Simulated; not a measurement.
ZrO₂ (Pca2_1)

All numbers below come from an electronic-structure code, DFT r2SCAN, scalar-relativistic, plane waves, PAW.

Cutoff 500 eV; k points 4×6×6 on the computed 12-atom cell (Γ-centred); Gaussian smearing, width 0.02 eV; no spin polarisation.

The structure is relaxed at this level of theory with its symmetry kept. This form isn't the usual stable structure of the compound.

```
CELL_PARAMETERS angstrom
5.28675 0.00000 0.00000
0.00000 5.07286 0.00000
0.00000 0.00000 5.09830
ATOMIC_POSITIONS crystal
Zr 0.96944 0.73355 0.75118
Zr 0.03056 0.26645 0.25118
Zr 0.46944 0.26645 0.75118
Zr 0.53056 0.73355 0.25118
O 0.63417 0.93230 0.89288
O 0.36583 0.06770 0.39288
O 0.13417 0.06770 0.89288
O 0.86583 0.93230 0.39288
O 0.77060 0.46367 0.99994
O 0.22940 0.53633 0.49994
O 0.27060 0.53633 0.99994
O 0.72940 0.46367 0.49994
```

* Space group: Pca2_1 (No. 29)
* Volume per atom: 11.39 Å³
* Formation energy from the elements' standard states (uncorrected): -3.729 eV/atom
* Generalised Kohn–Sham band gap: 4.40 eV, indirect from Γ to (0.260, 0.422, 0.380)
* Löwdin character of the top 1 eV of the valence band: O 2p 93 %
* Löwdin character of the lowest 1 eV of the conduction band: Zr 4d 88 %, O 2p 9 %
* Electron masses at the edge by Cartesian direction of the standard setting (m_e; degenerate bands sorted by energy; no spin-orbit coupling): x: 2.3; y: 3.3; z: 1.3
* Hole masses at the edge by Cartesian direction of the standard setting (m_e; degenerate bands sorted by energy; no spin-orbit coupling): x: 1.0; y: 13; z: 2.0

Cost: 3 runs of about 16 core-minutes in all, on Arm Neoverse V2 (shared hosts).